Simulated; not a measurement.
**Defect calculation, host AlP**

These are results of an electronic-structure code, DFT PBE, scalar-relativistic, plane waves, PAW, not measurements. Run with 420 eV cutoff, 2×2×2 k-mesh, Gaussian smearing of 0.01 eV, collinear spin in charge 0, +2 alone.

Host crystal, relaxed:

```xyz
4
Lattice="3.8876 0.0000 0.0000 -1.9438 3.3668 0.0000 0.0000 0.0000 6.3808" Properties=species:S:1:pos:R:3 pbc="T T T"
Al    0.0000    2.2445    0.0003
Al    1.9438    1.1223    3.1907
P     0.0000    2.2445    2.3925
P     1.9438    1.1223    5.5829
```

Supercell of 16 atoms, rows in host cell vectors: 0 0 -1; 0 -2 0; -2 0 0. Atoms relax at the host's cell, keeping the symmetry that the supercell leaves at the site. The cell is small, so energies carry finite-size errors of tenths of an eV. The host's Kohn–Sham gap is 1.96 eV. Atoms are taken from and returned to the elements' standard states. Charged cells are corrected for image charges with the computed static dielectric tensor (mean 10.5) and aligned with the host's potential at far atoms (alignment terms reach 0.25 eV; the program doubts the alignment in some charges, where it is up to 0.25 eV). No band-filling term is added, and the Fermi level counts from the host's valence band top.

The defect is an interstitial at (0.000, 0.000, 0.179) of the host cell.

```tsv
charge	E_f at the valence band top (eV)	over the neutral state (eV)	moment (μB)	largest move (Å)	atoms near the site
+2	2.77	-1.42	0.25	1.12	3 P at 2.04 Å, 3 Al at 2.57 Å
+1	3.03	-1.16	0.00	0.78	3 P at 2.16 Å, 3 Al at 2.67 Å
0	4.19	0.00	0.25	0.78	3 P at 2.22 Å, 3 Al at 2.62 Å
```

Among the charges computed the stable one is +2 at the valence band top, changing to +1 at 0.26 eV, changing to 0 at 1.16 eV. In charge +2, 0 the cell has partly filled bands: a level of the defect may be part filled, the carrier may sit in the host's bands, or levels may cross between the k points, so transitions that involve it are doubtful. Other sites of the defect weren't tried. Fractional moments come from partly filled bands of the small cell.

**Question.** Which element is it? Judge by the nearest distance in charge 0 and covalent radii.
A. Ti
B. Hf
C. B
D. Cs
E. O

**Answer.** C. The nearest neighbour is P at 2.22 Å, and the summed covalent radii with P are 1.91 Å for B, 3.51 Å for Cs, 2.82 Å for Hf, 1.73 Å for O, 2.67 Å for Ti, so B fits best. Bonds can miss such sums by a tenth of an ångström or more.

This wurtzite form isn't the usual stable structure of the compound.

Cost: 7 of the runs behind this needed 0.82 to 28 s of wall time each (median 5.6 s), on 1 to 8 threads of Arm Neoverse N1 or Intel Xeon at 2.7 GHz (where recorded). For example: PBE single point (16 atoms), 3 s on 4 threads; PBE relaxation (3 runs, 17 atoms), 8.4 to 28 s each on 4 threads. Launch command of the longest: `dft run input.yaml --threads 4 --pin off --max-ram 10240MiB --backend cpu --events-out ev --progress --plain --runs-dir out`. The times give a sense of scale, and aren't a controlled comparison. Some machines were shared with other jobs. The program was a development build.
